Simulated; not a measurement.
**Ga2O3: moving Ga off its site**

Ga2O3, R-3c, a = 5.057 Å, c = 13.623 Å. This isn't the usual stable structure of the compound. The program: PBE, PAW, 420 eV, Γ-centred 6×6×6 mesh on 10 atoms, Gaussian smearing 0.05 eV; no spin polarisation.

```
CELL_PARAMETERS angstrom
2.52872 1.45996 4.54104
-2.52872 1.45996 4.54104
0.00000 -2.91992 4.54104
ATOMIC_POSITIONS crystal
Ga 0.35587 0.35587 0.35587
Ga 0.14413 0.14413 0.14413
Ga 0.64413 0.64413 0.64413
Ga 0.85587 0.85587 0.85587
O 0.55317 0.94683 0.25000
O 0.25000 0.55317 0.94683
O 0.94683 0.25000 0.55317
O 0.44683 0.05317 0.75000
O 0.75000 0.44683 0.05317
O 0.05317 0.75000 0.44683
```

Atom 1 (Ga) moves by x along the unit vector (0.707, 0.707, 0.000), with its periodic images; all else is held. y is the free energy of the cell over the start, F the force along the path summed over the moved atoms.

```tsv
x (Å)	y (meV)	F (eV/Å)
-0.450	1513.0	6.99
-0.300	657.8	4.45
-0.150	163.6	2.17
0.000	0.0	0.00
0.075	42.8	-1.16
0.150	176.4	-2.43
0.225	412.8	-3.91
0.300	768.7	-5.64
0.375	1266.4	-7.70
0.450	?	?
```

Task: Fit y = c2 x² + c3 x³ + c4 x⁴ to the energies of the other rows, give the force constant, and predict energy and force of the missing row.

Result: Least squares on the rows shown. y = 7482.8 x² + 2193.1 x³ + 4848.5 x⁴. The force constant is 2 c2 = 15.0 eV/Å² (for all images moving together, not for a lone atom). The force −dy/dx at the missing row is -9.83 eV/Å (computed -10.16). At x = 0.450 the fit asked for gives 1913.9 meV. The run gave 1933.3 meV, so the fit is 19.4 meV too low, 1 % of the span of the series, against an rms of 2.6 meV on the fitted rows. The row lies outside the fitted range. With a term in x⁵ added, a fit to the same known rows predicts 1936.6 meV, so most of the miss is curvature that the known rows already hold.

Timing: 10 of the runs behind this (PBE single point; inputs of 10 atoms) needed 6.6 to 75 s of wall time each (median 57 s), on 2 threads of Arm Neoverse V2 or Intel Xeon at 2.5 GHz (Skylake/Cascade Lake). Launch command: `dft run input.yaml --threads 2 --pin off --max-ram 5120MiB --backend cpu --events-out ev --progress --plain --runs-dir out`. The hosts were shared with other jobs. The program was a development build.
